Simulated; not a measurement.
Input for the program (plane-wave DFT), BaC$_{2}$:

```yaml
crystal:
  lattice:
    - [2.6188173636, 1.5119749099, 2.4859528344]
    - [-2.6188173636, 1.5119749099, 2.4859528344]
    - [0.0, -3.0239498197, 2.4859528344]
  atoms:
    - { symbol: Ba, position: [0.0, 0.0, 0.0] }
    - { symbol: C, position: [0.584937, 0.584937, 0.584937] }
    - { symbol: C, position: [0.415063, 0.415063, 0.415063] }
basis:
  ecutwfc: 290
kpoints:
  mp_grid: { grid: [6, 6, 6] }
hamiltonian:
  xc: r2scan
scf:
  occupations: { method: gaussian, width: 0.1 }
output:
  forces: true
  stress: true
  eigenvalues: true
```

Command:

```bash
dft run input.yaml --threads 1 --pin off --max-ram 1331MiB --backend cpu --events-out ev --progress --plain --runs-dir out
```

From the log (HF is the Harris–Foulkes energy, dr2 the density residual in eV):

```text
Warning: basis.ecutwfc = 290 eV is below the records' recommended 500 eV, and the density's cutoff is lower with it unless basis.ecutrho_ratio is high enough to keep the records' density cutoff: compare with a run at a higher cutoff
Pseudopotential: Ba, paw, valence charge 10, recommended cutoff 500 eV (meta_gga)
Pseudopotential: C, paw, valence charge 4, recommended cutoff 500 eV (meta_gga)
Crystal: 3 atoms, lattice volume = 59.060 Å³
Basis set: ecut = 290 eV, 673 PW (Γ), exchange–correlation on 96×96×96 points (64 copies of the dense FFT grid, shifted against one another)
Bands: 13, of which v1, the nominal top of the filled ones, is band 9 counted from 1 (8 counted from 0)
Symmetry: 12 space group operations
Space group: R-3m (ITA 166), of the structure as read, at distance tolerance 3.9e-5 Å
k-points: 32 of 216
PAW frozen core: Ba, regenerated for the run's functional (the file was generated under x = pbe(κ = 0.804, μ = 0.2195), c = pbe(β = 0.0667))
PAW frozen core: C, regenerated for the run's functional (the file was generated under x = pbe(κ = 0.804, μ = 0.2195), c = pbe(β = 0.0667))
Initial density: superposition of atomic densities, corrected by the library's trained network
SCF iter   1: HF=-6467.474325 eV  Δρ=9.98e-3  dr2=3.81e-2  dr2_τ=2.56e-1
SCF iter   2: HF=-6467.515603 eV  Δρ=5.39e-3  dr2=6.12e-3  dr2_τ=5.48e-4
SCF iter   3: HF=-6467.515050 eV  Δρ=1.59e-3  dr2=1.00e-3  dr2_τ=1.82e-4
SCF iter   4: HF=-6467.514962 eV  Δρ=3.92e-4  dr2=3.35e-5  dr2_τ=4.65e-6
SCF iter   5: HF=-6467.514975 eV  Δρ=6.20e-5  dr2=8.33e-7  dr2_τ=1.21e-7
SCF iter   6: F=-6467.514976 eV  HF=-6467.514976 eV  Δρ=5.21e-6  dr2=6.87e-9  dr2_τ=1.20e-9
SCF 1 converged in 6 iterations: F = -6467.514976 eV  dr2 = 6.87e-9
SCF converged after 6 iterations
Free energy (F): -6467.514976 eV
E sigma→0 (E₀):  -6467.514976 eV
Fermi energy:    7.627585 eV
--- Forces (eV/Å), atoms counted from 1 ---
  atom   1  Ba    -0.00000000     0.00000000     0.00000000
  atom   2  C      0.00000000    -0.00000000    -0.33476461
  atom   3  C     -0.00000000     0.00000000     0.33476461
--- Stress (GPa, compression-positive) ---
       -0.904202      -0.000000      -0.000000
       -0.000000      -0.904202      -0.000000
       -0.000000      -0.000000      -2.032851
  P = ⅓ Tr σ = -1.2804 GPa (-12.804 kbar)
```

The inputs are trials, many of them unsound on purpose. Their numbers show the effect of the settings and aren't properties of the material.

Wall-clock times with 3 atoms in the input: PBE single point, 3.5 s; r2SCAN single point, 4.9 s. They ran on one thread (processor not recorded). Each time covers all that its run computed. The program was a development build.
